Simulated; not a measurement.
Runs of the program on CsI. Symmetry: Fm-3m, No. 225, cubic system. The conventional cell has a = 7.810 Å, b = 7.810 Å, c = 7.810 Å, α = 90.00°, β = 90.00°, γ = 90.00°. Cs (site symmetry m-3m) has 6 I at 3.91 Å as nearest neighbours. I (site symmetry m-3m) has 6 Cs at 3.91 Å as nearest neighbours. The cell comes from a database or a generator and needn't be the stable form of this composition.

```csv
task,level,potentials or basis,spin,k mesh,cutoff (eV),smearing,share of exact exchange,screening of exact exchange,basis error allowed,mesh quality,gap on the mesh (eV),pressure (GPa)
single point,PBEsol+D3(BJ),"all-electron LAPW, scalar-relativistic",off,6 × 6 × 6,93,fermi-dirac 0.02 eV,-,-,0.001 eV/atom,not flagged,3.79,(b)
single point,"HSE(alpha, omega)",all-electron PAW datasets made for the crystal,off,3 × 3 × 3,340,fermi-dirac 0.05 eV,0.25,0.6 1/A,-,coarse,4.26,-
single point,"HSE(alpha, omega)",all-electron PAW datasets made for the crystal,off,3 × 3 × 3,340,fermi-dirac 0.05 eV,0.25,0.4 1/A,-,coarse,4.48,-
single point,"HSE(alpha, omega)",all-electron PAW datasets made for the crystal,off,3 × 3 × 3,340,fermi-dirac 0.05 eV,0.25,0.1 1/A,-,coarse,5.20,-
density of states,PBEsol+D4,all-electron PAW datasets made for the crystal,"collinear, ferromagnetic start",6 × 6 × 6,300,fermi-dirac 0.1 eV,-,-,-,not flagged,3.79,-0.8
single point,"HSE(alpha, omega)",all-electron PAW datasets made for the crystal,off,3 × 3 × 3,340,fermi-dirac 0.05 eV,0.25,0.3 1/A,-,coarse,4.65,-
single point,"HSE(alpha, omega)",all-electron PAW datasets made for the crystal,off,3 × 3 × 3,340,fermi-dirac 0.05 eV,0.25,0.2 1/A,-,coarse,(a),-
```

Alike in all rows: cell as given.

Question: Estimate the missing entries.

Answer: (a) 4.88; (b) -1.2.

Caveats: some runs use coarse meshes; spin-orbit coupling is left out, which moves the levels of the heavy elements; an odd mesh through Γ misses points on the zone boundary, where band edges often lie (some runs); the program warned that the printed levels may be off, so bands, gaps and densities of states are rough (some runs).

A k mesh can miss the band edges, and the runs leave out spin-orbit coupling on Cs, I.

Not every run made on this cell is shown here.

Cost: 7 timed runs behind this (inputs of 2 atoms) took 4.1 to 54 s of wall time each (median 50 s), on one thread of Arm Neoverse V1 or Arm Neoverse V2. Of these: PBEsol+D3(BJ) single point, 4.1 s; HSE(alpha single point (5 runs), 50 to 54 s each. Launch command of the longest: `dft run input.yaml --threads 1 --pin off --max-ram 3072MiB --backend cpu --events-out ev --progress --plain --runs-dir out`. This isn't a like-for-like benchmark. The hosts were shared, so the times are rough. The program was a development build.
